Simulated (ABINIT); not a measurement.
PbO (Litharge):

```xyz
4
Lattice="3.9900 0.0000 0.0000 0.0000 3.9900 0.0000 0.0000 0.0000 5.0100" Properties=species:S:1:pos:R:3 pbc="T T T"
Pb    1.9950    0.0000    3.8076
Pb    0.0000    1.9950    1.2024
O     1.9950    1.9950    0.0000
O     0.0000    0.0000    0.0000
```

Program: ABINIT 10.8.3 (patched build). Alike in all runs: task single point; no spin polarisation; cell as given; cutoff (eV) 626; smearing fermi-dirac 0.05 eV.

Problem. Order these runs on this cell by their pressure, lowest first.
A. level PBE; potentials or basis JTH PAW PBE v2.0; k mesh 3 × 3 × 2; mesh quality coarse
B. level LDA; potentials or basis JTH PAW LDA v2.0; k mesh 4 × 4 × 4; mesh quality not flagged
C. level PBEsol; potentials or basis JTH PAW PBE v2.0; k mesh 4 × 4 × 4; mesh quality not flagged

Solution. B (-3.7 GPa), C (-0.7 GPa), A (2.9 GPa).

Caveats: some runs use coarse meshes; the PAW data sets were made with another functional, which shifts forces and pressure a little (some runs).

Wall times with 4 atoms in the input: PBE single point, 67 s; LDA single point, 98 s; PBEsol single point, 2.9 min. They ran on one thread of Intel Xeon at 2.7 GHz. Launch command: `abinit run.abi > log 2>&1`. Each time covers all that its run computed. The hosts were shared, so the times are rough.
